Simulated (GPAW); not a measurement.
## SnP in GPAW: convergence with basis set

Input of the first run (basis set lcao:sz(dzp)); the others differ in this setting and in those tied to it:

Contents of run.py:

```python
from ase.dft.bandgap import bandgap
from ase.io import read, write
from gpaw import GPAW

atoms = read('SnP.xyz')

calc = GPAW(mode='lcao',
            h=0.16,
            basis='sz(dzp)',
            xc='PBE',
            kpts={'size': (6, 6, 6), 'gamma': True},
            occupations={'name': 'fermi-dirac', 'width': 0.05},
            convergence={'density': 1e-05, 'energy': 1e-05},
            maxiter=100,
            txt='gpaw.txt')
atoms.calc = calc
energy = atoms.get_potential_energy()
forces = atoms.get_forces()
calc.write('gs.gpw')
write('result.traj', atoms)
print(f'Energy: {energy:.6f} eV')
print('Forces (eV/A):')
print(forces.round(4))
print('Fermi level:', round(calc.get_fermi_level(), 4), 'eV')
print(f'Gap: {bandgap(calc)[0]:.4f} eV, direct: {bandgap(calc, direct=True)[0]:.4f} eV')
```

Contents of SnP.xyz:

```xyz
2
Lattice="-1.9203422812 1.9203422812 3.0350411077 1.9203422812 -1.9203422812 3.0350411077 1.9203422812 1.9203422812 -3.0350411077" Properties=species:S:1:pos:R:3 pbc="T T T"
Sn     0.0000000000      0.0000000000      0.0036960731
P      0.0000000000      0.0000000000      3.4683970242
```

Potentials or basis: GPAW PAW data sets (gpaw-data 1.2.1), lcao:sz(dzp).

Run with:

```bash
$ OMP_NUM_THREADS=1 python run.py
```

The cell comes from a database or a generator and needn't be the stable form of this composition.

Hardware: 1 thread of Intel(R) Xeon(R) 6975P-C (Granite Rapids) (shared host).

**Question.** The values tried are lcao:sz(dzp), lcao:szp(dzp), lcao:dz(dzp), lcao:dzp, fd, pw, loosest first. From which on does the largest force stay within 0.005 eV/Å of the tightest run that finished?

**Answer.** From fd on.

| basis set | energy less the tightest run, at zero smearing (meV/atom) | largest force (eV/Å) | SCF cycles | CPU time (s) | peak memory (GiB) |
| --- | --- | --- | --- | --- | --- |
| lcao:sz(dzp) | 863.80 | 0.416 | 8 | 15 | 0.17 |
| lcao:szp(dzp) | 392.21 | 0.252 | 8 | 54 | 0.18 |
| lcao:dz(dzp) | 562.73 | 0.340 | 9 | 23 | 0.18 |
| lcao:dzp | 247.05 | 0.183 | 9 | 71 | 0.19 |
| fd | -15.16 | 0.142 | 10 | 29 | 0.27 |
| pw | 0.00 | 0.141 | 9 | 8.5 | 0.16 |

Not settled before the last step: the energy (to 1 meV/atom). The tightest run that finished is the yardstick and may itself not be fully converged.

Caveat, for the tightest run too: the k mesh is coarse (spacing up to 0.39 Å⁻¹), so the values aren't converged.
